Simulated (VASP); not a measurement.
Wanted: the native input for a VASP 6.6.1 run.

- Task: single point
- Functional: PBE
- Potentials or basis: VASP PAW PBE potentials, release 64 (Si, C)
- Cutoff: 520 eV
- k mesh: 10 × 10 × 10
- Occupations: gaussian, width 0.027 eV
- Spin: no spin polarisation
- Further INCAR settings: ALGO = Normal; EDIFF = 1e-06

The structure of SiC (Moissanite 3C) lies in POSCAR:

```
SiC
1.0
    0.0000000000      2.1790000000      2.1790000000
    2.1790000000      0.0000000000      2.1790000000
    2.1790000000      2.1790000000      0.0000000000
Si C
1 1
Direct
    0.0000000000      0.0000000000      0.0000000000
    0.7500000000      0.7500000000      0.7500000000
```

These files were run (other wordings do the same):

INCAR

```
SYSTEM = SiC
ALGO = Normal ; EDIFF = 1E-6
ENCUT = 520 ; GGA = PE
ISIF = 2 ; ISMEAR = 0
LASPH = .TRUE. ; LCHARG = .FALSE.
LREAL = .FALSE. ; LWAVE = .FALSE.
NELM = 60 ; PREC = Accurate
SIGMA = 0.027000000000000003
```

KPOINTS

```
k-points
0
G
  10 10 10
  0 0 0
```

Potentials or basis: VASP PAW PBE potentials, release 64 (Si, C).

Run with:

```sh
$ cat potpaw_PBE.64/Si/POTCAR potpaw_PBE.64/C/POTCAR > POTCAR
$ mpirun -np 1 vasp_std > vasp.out
```

It gave:

```yaml
Pressure: 3.2 GPa
Band_gap_on_the_k_mesh: 1.36 eV, indirect (least direct gap 4.54 eV)
```

It took 7.9 s on 1 thread of Intel(R) Xeon(R) Platinum 8488C (Sapphire Rapids) (shared host), peak memory 0.13 GiB.
